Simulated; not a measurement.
**GdSF**

The computed numbers are results of PBE+U (U_eff = 6 eV on Gd 4f), scalar-relativistic (collinear spin) in a plane-wave PAW code at 420 eV, 6×6×4 k-mesh, Gaussian smearing of 0.05 eV; PAW files: the program's generated set soft_2.

```xyz
6
Lattice="3.8540 0.0000 0.0000 0.0000 3.8540 0.0000 0.0000 0.0000 6.9320" Properties=species:S:1:pos:R:3 pbc="T T T"
Gd    1.9270    0.0000    1.5977
Gd    0.0000    1.9270    5.3342
S     1.9270    0.0000    4.4676
S     0.0000    1.9270    2.4644
F     0.0000    0.0000    0.0000
F     1.9270    1.9270    0.0000
```

The chain of runs began from a cell as deposited in COD, expanded in volume.

Magnetic state: ferromagnetic, site spin moments Gd 6.93; S -0.05 μB.

The cell is relaxed to zero pressure at this level.

The cell has space group P4/nmm (read at 0.01 Å). In it the stress is 0.05, 0.05, 0.04, 0.00, 0.00, 0.00 GPa and the largest force component 0.002 eV/Å. Each change below starts from this cell, without further relaxation. Stress is in GPa, positive in compression, in the order xx, yy, zz, yz, xz, xy; energies are counted from the cell above.

Question: One atom was moved along a Cartesian axis, and these forces appeared. Which atom, and about how far?
```tsv
atom	Fx (eV/Å)	Fy	Fz
Gd1	0.013	0.000	0.001
Gd2	0.018	0.000	-0.003
S3	0.001	0.000	0.002
S4	0.010	0.000	-0.002
F5	0.044	0.000	0.000
F6	-0.085	0.000	0.001
```

Answer: Atom 6 (F) is moved by 0.02 Å along x; the energy changes by 0.9 meV per cell.

Question: A single strain component, atoms carried along, gave the stress -1.24, -1.24, -3.00, 0.00, 0.00, 0.00. Which component, and about how large?

Answer: An engineering strain of 2 % in zz; the energy changes by 19.5 meV per cell.

Question: All atoms and the cell are disturbed at random:
```
CELL_PARAMETERS angstrom
3.85472 0.04112 0.01792
0.04112 3.86818 -0.00570
0.03224 -0.01025 7.03297
ATOMIC_POSITIONS crystal
Gd 0.51974 0.01033 0.25285
Gd 0.98111 0.49591 0.74996
S 0.51820 0.02030 0.65740
S 0.00675 0.49368 0.34191
F 0.99676 0.97698 0.99917
F 0.47745 0.50280 0.99871
```
Give the energy change, the stress and the forces.

Answer: 504.3 meV per cell; stress 2.06, 1.87, -4.50, -0.25, -0.14, -1.10 GPa. The gap on the mesh goes from 1.04 eV to 1.07 eV.
```
atom  Fx (eV/Å)      Fy      Fz
 Gd1     -0.190  -0.294  -1.868
 Gd2      0.584   0.370   1.863
  S3     -0.636  -0.505  -0.802
  S4      0.096   0.312   0.783
  F5     -0.236   0.327   0.037
  F6      0.382  -0.210  -0.013
```

These numbers lack spin–orbit coupling. The run wasn't fully tested for a lower electronic state. Site moments are of spin, integrated over atomic spheres.

The random distortion raises the energy mainly by shifting Gd away from the fluoride planes and towards the neighbouring sulfur layers. This stretches the Gd–F contacts and flattens the Gd–S layers, which explains the large, opposed restoring forces on the two Gd atoms. It also probably explains why the in-plane stress is compressive while zz is tensile, although the cell has not shrunk in the plane. When a single F is displaced, the largest reaction falls on the other F, a sign of strong coupling within the dense fluoride sheet through closed-shell repulsion and electrostatics.

The Gd moment of 6.93 μB fits trivalent Gd with a half-filled 4f shell. The gap of 1.04 eV is probably too small, as is usual for a semilocal functional when the band edges are mainly S 3p and Gd 5d, states that a U on 4f barely corrects. The response to zz strain gives a clamped-ion stiffness, and letting the free Gd and S heights adjust could only lower it.

Cost: 4 timed runs behind this (inputs of 6 atoms) took 14 to 54 s of wall time each, on 4 threads of Arm Neoverse V1. Launch command: `dft run input.yaml --threads 4 --pin off --max-ram 8192MiB --backend cpu --events-out ev --progress --plain --runs-dir out`. The hosts were shared with other jobs. The program was a development build.
